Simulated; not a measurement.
# ZnSe (F-43m), random displacements

Method: DFT PBE, scalar-relativistic, plane waves, PAW. Cutoff 420 eV, Γ-centred 6×6×6 k-points, Gaussian smearing of 0.05 eV. No spin polarisation. Energies are free energies at this smearing, counted from the undisturbed cell; pressure is positive in compression.

The starting cell (relaxed at this level):

```yaml
crystal:
  lattice:
    - [5.73184, 0.00000, 0.00000]
    - [0.00000, -5.73184, 0.00000]
    - [0.00000, 0.00000, -5.73184]
  atoms:
    - { symbol: Zn, position: [0.00000, 0.00000, 0.00000] }
    - { symbol: Zn, position: [0.50000, 0.50000, 0.00000] }
    - { symbol: Zn, position: [0.50000, 0.00000, 0.50000] }
    - { symbol: Zn, position: [0.00000, 0.50000, 0.50000] }
    - { symbol: Se, position: [0.75000, 0.75000, 0.75000] }
    - { symbol: Se, position: [0.25000, 0.25000, 0.75000] }
    - { symbol: Se, position: [0.25000, 0.75000, 0.25000] }
    - { symbol: Se, position: [0.75000, 0.25000, 0.25000] }
```

The atoms are displaced (Å, in the unstrained cell):

| atom | ux | uy | uz |
| --- | --- | --- | --- |
| Zn1 | 0.132 | 0.000 | -0.128 |
| Zn2 | 0.041 | -0.099 | 0.091 |
| Zn3 | 0.139 | -0.077 | 0.390 |
| Zn4 | 0.070 | -0.066 | 0.016 |
| Se5 | -0.008 | 0.040 | -0.098 |
| Se6 | -0.154 | 0.085 | -0.139 |
| Se7 | -0.092 | 0.197 | -0.134 |
| Se8 | -0.127 | -0.080 | 0.002 |

Strain (Voigt, engineering shear): (0.0061, 0.0049, -0.0025, 0.0157, -0.0108, -0.0119).

**Question.** What are the energy change, the stress and the forces?

**Answer.** ΔE = 212.6 meV/atom; stress (xx, yy, zz, yz, xz, xy; compression positive) (3.03, 3.64, 2.83, -5.56, 4.97, -4.17) GPa; gap on the mesh 0.85 eV.
| atom | Fx (eV/Å) | Fy | Fz |
| --- | --- | --- | --- |
| Zn1 | -1.14 | 0.74 | -0.48 |
| Zn2 | -1.24 | 0.99 | -0.26 |
| Zn3 | -2.08 | 2.40 | -2.56 |
| Zn4 | -1.99 | 1.85 | -2.28 |
| Se5 | 0.63 | -1.25 | 1.14 |
| Se6 | 1.40 | -0.93 | 1.31 |
| Se7 | 2.15 | -2.26 | 1.90 |
| Se8 | 2.27 | -1.55 | 1.22 |

Cost: 1 run of about 2.6 core-minutes, on Arm Neoverse V2 (shared hosts).